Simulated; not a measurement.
# LiPd (P-6m2): convergence with basis error

Aim: find how far basis error must go before the results for LiPd settle, at PBE. This setting moves, with any that are tied to it; all else stays.

All numbers are computed with an electronic-structure code; they aren't measurements. Logs are shortened: lines on timing, memory, paths and dates and some standing lists are left out, and cuts for length are marked.

### 1 Starting point

It takes space group P-6m2 (No. 187, hexagonal). Conventional cell: a = 2.767 Å, b = 2.767 Å, c = 4.131 Å, α = 90.00°, β = 90.00°, γ = 120.00°. Pd (site symmetry -6m2) is surrounded by 6 Li at 2.61 Å and 6 Pd at 2.77 Å. Li (site symmetry -6m2) has 6 Pd at 2.61 Å and 6 Li at 2.77 Å as nearest neighbours.

### 2 With basis error 0.03 eV/atom

input.yaml

```yaml
crystal:
  lattice:
    - [2.7673, 0.0, 0.0]
    - [-1.38365, 2.3965520999, 0.0]
    - [0.0, 0.0, 4.1306]
  atoms:
    - { symbol: Pd, position: [0.3333333333, 0.6666666667, 0.5] }
    - { symbol: Li, position: [0.0, 0.0, 0.0] }
kpoints:
  mp_grid: { grid: [11, 11, 7] }
scf:
  occupations: { method: fermi_dirac, width: 0.05 }
hamiltonian:
  xc: pbe
  pseudopotentials: { kind: all_electron, lapw: { basis_error: 0.03 } }
output:
  forces: true
  stress: true
  eigenvalues: true
```

Potentials or basis: all-electron LAPW, scalar-relativistic.

Command:

```sh
dft run input.yaml --threads 1 --pin off --max-ram 3072MiB --backend cpu --events-out ev --progress --plain --runs-dir out
```

Log:

```text
Warning: RAYON_NUM_THREADS=1 ignored (pool sized by the plan → 1); use --threads N
LAPW: plane waves up to 6.795 Å⁻¹, error target 3.0e-2 eV per atom; small_component_spin mean_spin; Li in spheres of 1.228 Å, 3 of its electrons in bands, Dirac shells []; Pd in spheres of 1.384 Å, 18 of its electrons in bands, Dirac shells [] (how accurate: hamiltonian.pseudopotentials.lapw.basis_error, Limitations)
Engine: dft, x86_64-unknown-linux-gnu
Pseudopotentials: kind: all_electron
Pseudopotential: Pd, LAPW, valence charge 18, lapw/all_electron/scalar/gaussian/Pd, Koelling and Harmon's equation, gaussian nucleus
Pseudopotential: Li, LAPW, valence charge 3, lapw/all_electron/scalar/gaussian/Li, Koelling and Harmon's equation, gaussian nucleus
Functional definition: PBE
  parameter kappa = 0.804
  parameter beta = 0.06672455060314922
  exchange = pbe_x(kappa = kappa, mu = beta*pi^2/3)
  correlation = pbe_c(beta = beta)
Crystal: 2 atoms, lattice volume = 27.394 Å³
Basis set: ecut = 175.91232352639378 eV, 135 PW (Γ), exchange–correlation at level 2
Bands: 15, of which v1, the nominal top of the filled ones, is band 11 counted from 1 (10 counted from 0)
Symmetry: 12 space group operations
Space group: P-6m2 (ITA 187), of the structure as read, at distance tolerance 3.0e-5 Å
k-points: 64 of 847 (time reversal used)
Non-local potential: Pd, projectors of the file, none
Non-local potential: Li, projectors of the file, none
Initial density: superposition of atomic densities (chi_scale 0.1, normalization cell, long waves kept (reshape's long-wave potential 0.00 eV rms))
Initial wavefunctions: plane waves of lowest kinetic energy (no species holds an atomic orbital)
Functional: x = pbe(κ = 0.804, μ = 0.2195149727645171), c = pbe(β = 0.06672455060314922)
iter 1 solved again at ethr=2.33e-2 eV; its pass at ethr=1.00e-1 eV (dr2=4.88e0 eV) is discarded
SCF iter   1: F=—  HF=-137514.819676 eV  |F-HF|=—  |Δ(HF+E_count)|=         —  Δρ=8.63e-2  dr2=4.88e0  ethr=2.33e-2  ⟨swp⟩=2.0  Hψ=7075  notcnv=0
preconditioner: auto → none  [insulator: Δε(μ)=0.117 eV  Ē_g=9.009 eV  σ=0.050 eV  W_gap=0.52  n_scr=2 (ndim 8)  ℏωp=23.5 eV  f_vac=0.000  D(μ)=0.44/eV (n_scr^D=2)  ε∞_Penn≈7.8]
SCF iter   2: F=—  HF=-137518.066444 eV  |F-HF|=—  |Δ(HF+E_count)|=    3.25e0  Δρ=8.14e-2  dr2=5.29e0  ethr=2.33e-2  ⟨swp⟩=3.0  Hψ=3158  notcnv=0
SCF iter   3: F=—  HF=-137512.600142 eV  |F-HF|=—  |Δ(HF+E_count)|=    5.47e0  Δρ=2.76e-2  dr2=7.34e-1  ethr=2.33e-2  ⟨swp⟩=2.7  Hψ=2901  notcnv=0
iter 4 solved again at ethr=4.89e-5 eV; its pass at ethr=3.49e-3 eV (dr2=1.03e-2 eV) is discarded
SCF iter   4: F=—  HF=-137512.245352 eV  |F-HF|=—  |Δ(HF+E_count)|=   3.55e-1  Δρ=5.40e-3  dr2=1.03e-2  ethr=4.89e-5  ⟨swp⟩=2.0  Hψ=4944  notcnv=0
SCF iter   5: F=—  HF=-137512.241825 eV  |F-HF|=—  |Δ(HF+E_count)|=   3.53e-3  Δρ=2.08e-3  dr2=3.75e-3  ethr=4.89e-5  ⟨swp⟩=3.0  Hψ=2946  notcnv=0
SCF iter   6: F=—  HF=-137512.240709 eV  |F-HF|=—  |Δ(HF+E_count)|=   1.12e-3  Δρ=1.67e-3  dr2=2.46e-3  ethr=1.78e-5  ⟨swp⟩=2.0  Hψ=2539  notcnv=0
SCF iter   7: F=—  HF=-137512.240091 eV  |F-HF|=—  |Δ(HF+E_count)|=   6.18e-4  Δρ=8.99e-4  dr2=6.96e-4  ethr=1.17e-5  ⟨swp⟩=2.0  Hψ=2539  notcnv=0
SCF iter   8: F=—  HF=-137512.239848 eV  |F-HF|=—  |Δ(HF+E_count)|=   2.43e-4  Δρ=1.89e-4  dr2=3.18e-5  ethr=3.31e-6  ⟨swp⟩=2.0  Hψ=2539  notcnv=0
SCF iter   9: F=—  HF=-137512.239839 eV  |F-HF|=—  |Δ(HF+E_count)|=   8.96e-6  Δρ=2.55e-5  dr2=5.59e-7  ethr=1.52e-7  ⟨swp⟩=2.0  Hψ=2538  notcnv=0
SCF iter  10: F=-137512.239839 eV  HF=-137512.239839 eV  |F-HF|=3.78e-10  |Δ(HF+E_count)|=   1.92e-7  Δρ=8.75e-7  dr2=4.64e-10  ethr=2.66e-9  ⟨swp⟩=2.0  Hψ=2538  notcnv=0
SCF 1 converged in 10 iterations: F = -137512.239839 eV  dr2 = 4.64e-10
SCF converged after 10 iterations
Free energy (F): -137512.239839 eV
Harris-Foulkes:  -137512.239839 eV  (|F-HF|=3.78e-10)
Internal energy: -137512.232878 eV  (E = F + TS)
E sigma→0 (E₀):  -137512.236358 eV
Entropy (-TS):   -0.006961 eV (-3.481 meV/atom)
Fermi energy:    12.650931 eV
--- Per-component energies (eV) ---
  E_band       = -319.190476
  E_kinetic    = 143501.587545
  E_xc         = -3974.782521
  E_electrostatic = -277039.037901  (all electrons and nuclei)
  E_smearing   = -0.006961  (= −TS)
  E_closure    = 0.000000  (closes the sum)
  E_atoms      = -137505.746714  (free atoms, spherical and without spin; not in F)
  Σ components = -137512.239839   (vs F -137512.239839, Δ=0.00e0)
  Basis errors (estimates in eV, not in F): energy 4.9e-3 per atom: plane waves 4.0e-3 (2.1e-3 summed), levels above the bands 1.5e-103, relativity 3.2e-7, radial functions 9.4e-4, core shells 4.4e-6; eigenvalues (radial functions only) 3.2e-5; not estimated: angular momenta, meshes, grids; target (lapw.basis_error) 3.0e-2; muffin-tin radii Li 1.228 Å, Pd 1.384 Å
--- Forces (eV/Å), atoms counted from 1 ---
  atom   1  Pd     0.00000000     0.00000000     0.00000000
  atom   2  Li    -0.00000000     0.00000000     0.00000000
  max |Σ_I F_I| component: 2.31e-18 eV/Å
--- Stress (GPa, compression-positive) ---
        3.018768       0.000000      -0.000000
        0.000000       3.018768      -0.000000
       -0.000000      -0.000000       1.732937
  P = ⅓ Tr σ = 2.5902 GPa (25.902 kbar)
--- Band table (eV; the first three rows and the last of 64) ---
  k-point 0: bands = ["-71.3391", "-37.0544", "-36.9235", "-36.9235", "-32.8609", "6.8364", "8.8532", "10.1864", "10.1864", "11.6743", "11.6743", "14.0158", "20.4679", "29.1872", "29.1872"]
  k-point 1: bands = ["-71.3391", "-37.0553", "-36.9235", "-36.9235", "-32.8599", "6.9151", "8.9414", "10.1891", "10.1891", "11.6644", "11.6644", "13.4198", "21.3040", "29.2041", "29.2041"]
  k-point 2: bands = ["-71.3391", "-37.0573", "-36.9235", "-36.9235", "-32.8577", "7.0910", "9.2529", "10.1951", "10.1951", "11.6416", "11.6416", "12.1956", "23.2320", "29.1903", "29.1903"]
  k-point 63: bands = ["-71.3014", "-37.1583", "-37.1012", "-37.0119", "-32.8178", "9.3276", "9.5561", "9.9715", "10.4234", "11.0557", "15.6165", "17.8987", "18.7133", "19.8348", "21.5679"]
```

It took 18 s on 1 thread of Intel Xeon at 2.50GHz (Skylake/Cascade Lake), shared host; peak memory 0.25 GiB.

What came out:

```
Free energy            : -137512.2398 eV
Pressure               : 2.6 GPa
Band gap on the k mesh : none (metal or under the smearing width)
```

### 3 With basis error 0.01 eV/atom

input.yaml: that of step 2 with these lines changed.

```diff
@@ -14,3 +14,3 @@
   xc: pbe
-  pseudopotentials: { kind: all_electron, lapw: { basis_error: 0.03 } }
+  pseudopotentials: { kind: all_electron, lapw: { basis_error: 0.01 } }
 output:
```

Potentials or basis: all-electron LAPW, scalar-relativistic.

Command:

```sh
dft run input.yaml --threads 1 --pin off --max-ram 3072MiB --backend cpu --events-out ev --progress --plain --runs-dir out
```

Run time: 22 s. Hardware: 1 thread of Intel Xeon at 2.50GHz (Skylake/Cascade Lake), shared host; peak memory 0.27 GiB.

Results:

```yaml
Free_energy: -137512.2426 eV
Pressure: 2.6 GPa
Band_gap_on_the_k_mesh: none (metal or under the smearing width)
```

### 4 With basis error 0.003 eV/atom

input.yaml: that of step 3 with these lines changed.

```diff
@@ -14,3 +14,3 @@
   xc: pbe
-  pseudopotentials: { kind: all_electron, lapw: { basis_error: 0.01 } }
+  pseudopotentials: { kind: all_electron, lapw: { basis_error: 0.003 } }
 output:
```

Command:

```sh
dft run input.yaml --threads 1 --pin off --max-ram 3072MiB --backend cpu --events-out ev --progress --plain --runs-dir out
```

It took 25 s on 1 thread of Intel Xeon at 2.50GHz (Skylake/Cascade Lake), shared host; peak memory 0.3 GiB.

What came out:

| Quantity | Value |
| --- | --- |
| Free energy | -137512.2436 eV |
| Pressure | 2.6 GPa |
| Band gap on the k mesh | none (metal or under the smearing width) |

### 5 With basis error 0.001 eV/atom

input.yaml: that of step 4 with these lines changed.

```diff
@@ -14,3 +14,3 @@
   xc: pbe
-  pseudopotentials: { kind: all_electron, lapw: { basis_error: 0.003 } }
+  pseudopotentials: { kind: all_electron, lapw: { basis_error: 0.001 } }
 output:
```

Command:

```sh
dft run input.yaml --threads 1 --pin off --max-ram 3072MiB --backend cpu --events-out ev --progress --plain --runs-dir out
```

Wall time 38 s (1 thread of Intel Xeon at 2.50GHz (Skylake/Cascade Lake), shared host); peak memory 0.34 GiB.

What came out:

| Item | Value |
| --- | --- |
| Free energy | -137512.2439 eV |
| Pressure | 2.6 GPa |
| Band gap on the k mesh | none (metal or under the smearing width) |

### 6 With basis error 0.0003 eV/atom

input.yaml: that of step 5 with these lines changed.

```diff
@@ -14,3 +14,3 @@
   xc: pbe
-  pseudopotentials: { kind: all_electron, lapw: { basis_error: 0.001 } }
+  pseudopotentials: { kind: all_electron, lapw: { basis_error: 0.0003 } }
 output:
```

Potentials or basis: all-electron LAPW, scalar-relativistic.

Command:

```sh
dft run input.yaml --threads 1 --pin off --max-ram 3072MiB --backend cpu --events-out ev --progress --plain --runs-dir out
```

It took 46 s on 1 thread of Intel Xeon at 2.50GHz (Skylake/Cascade Lake), shared host; peak memory 0.36 GiB.

The run converged. Its results:

```
Free energy            : -137512.2440 eV
Pressure               : 2.6 GPa
Band gap on the k mesh : none (metal or under the smearing width)
```

### 7 With basis error 0.0001 eV/atom

input.yaml: that of step 6 with these lines changed.

```diff
@@ -14,3 +14,3 @@
   xc: pbe
-  pseudopotentials: { kind: all_electron, lapw: { basis_error: 0.0003 } }
+  pseudopotentials: { kind: all_electron, lapw: { basis_error: 0.0001 } }
 output:
```

Command:

```sh
dft run input.yaml --threads 1 --pin off --max-ram 3072MiB --backend cpu --events-out ev --progress --plain --runs-dir out
```

Wall time 58 s (1 thread of Intel Xeon at 2.50GHz (Skylake/Cascade Lake), shared host); peak memory 0.41 GiB.

The run converged. Its results:

* Free energy: -137512.2440 eV
* Pressure: 2.6 GPa
* Band gap on the k mesh: none (metal or under the smearing width)

### 8 The series at a glance

| basis error | energy less the tightest run, at zero smearing (meV/atom) | SCF cycles | CPU time (s) | peak memory (GiB) |
| --- | --- | --- | --- | --- |
| 0.03 eV/atom | 2.10 | 10 | 18 | 0.25 |
| 0.01 eV/atom | 0.74 | 10 | 21 | 0.27 |
| 0.003 eV/atom | 0.22 | 10 | 25 | 0.3 |
| 0.001 eV/atom | 0.07 | 10 | 38 | 0.34 |
| 0.0003 eV/atom | 0.02 | 10 | 46 | 0.36 |
| 0.0001 eV/atom | 0.00 | 10 | 58 | 0.41 |

Against the tightest run, the energy stays within 1 meV/atom from 0.01 eV/atom on. The tightest run that finished is the yardstick and may itself not be fully converged.
